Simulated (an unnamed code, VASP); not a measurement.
## TaS2, level by level in two programs

```xyz
3
Lattice="3.3500 0.0000 0.0000 -1.6750 2.9012 0.0000 0.0000 0.0000 5.8600" Properties=species:S:1:pos:R:3 pbc="T T T"
Ta    0.0000    0.0000    0.0000
S     1.6750    0.9671    4.3950
S     0.0000    1.9341    1.4650
```

Single points on this cell with VASP 6.6.1 and the unnamed code. Each row is one pair of runs. Alike in all rows: spin: off; k mesh: 9 × 9 × 5; VASP's potentials, cutoff: VASP PAW PBE potentials, release 64 (Ta_pv, S), 520 eV.

| level | smearing | unnamed code's potentials, cutoff | gap on the k mesh at the Fermi level (eV), VASP | gap on the k mesh at the Fermi level (eV), the unnamed code | pressure (GPa), VASP | pressure (GPa), the unnamed code | largest component of the traceless stress (GPa), VASP | largest component of the traceless stress (GPa), the unnamed code |
| --- | --- | --- | --- | --- | --- | --- | --- | --- |
| PBE | fermi-dirac, width 0.05 eV | unnamed-code PAW earlier set, 640 eV | none | none | 9.2 | 9.2 | 3.26 | 3.18 |
| PBE | fermi-dirac, width 0.05 eV | PseudoDojo stringent (PBE files), 1796 eV | none | none | 9.2 | 8.9 | 3.26 | 3.21 |
| PBE | fermi-dirac, width 0.05 eV | unnamed-code PAW, 420 eV | none | none | 9.2 | 9.2 | 3.26 | 3.20 |
| PBE | fermi-dirac, width 0.05 eV | unnamed-code PAW polarizable, 420 eV | none | none | 9.2 | 9.2 | 3.26 | 3.20 |
| PBE | gaussian, width 0.023 eV | unnamed-code PAW, 420 eV | none | none | 9.1 | 9.1 | 3.41 | 3.35 |
| PBE | gaussian, width 0.012 eV | unnamed-code PAW, 420 eV | none | none | 9.1 | 9.1 | 3.45 | 3.38 |
| PBE | gaussian, width 0.011 eV | unnamed-code PAW, 420 eV | none | none | 9.1 | 9.1 | 3.46 | 3.38 |
| PBE | gaussian, width 0.018 eV | unnamed-code PAW, 420 eV | none | none | 9.1 | 9.1 | 3.43 | 3.36 |

Pressure (GPa): the two programs differ by at most 0.23; largest component of the traceless stress (GPa): the two programs differ by at most 0.074.

A gap of «none» marks a metal or a gap that the smearing closes.

Caveats: this functional lacks dispersion, which binds the layers, so the pressure and a relaxed spacing across them are unreliable (some rows); forces of over 1 eV/Å show positions far from the minimum, so gaps and moduli don't describe the material at rest (some rows).

Wall times: PBE single point in the unnamed code (8 runs), 1.4 to 9.8 s each on 1 to 2 threads. They ran on various AMD EPYC, Arm Neoverse and Intel Xeon processors. Each time covers all that its run computed. The hosts were shared, and the unnamed code was a development build.
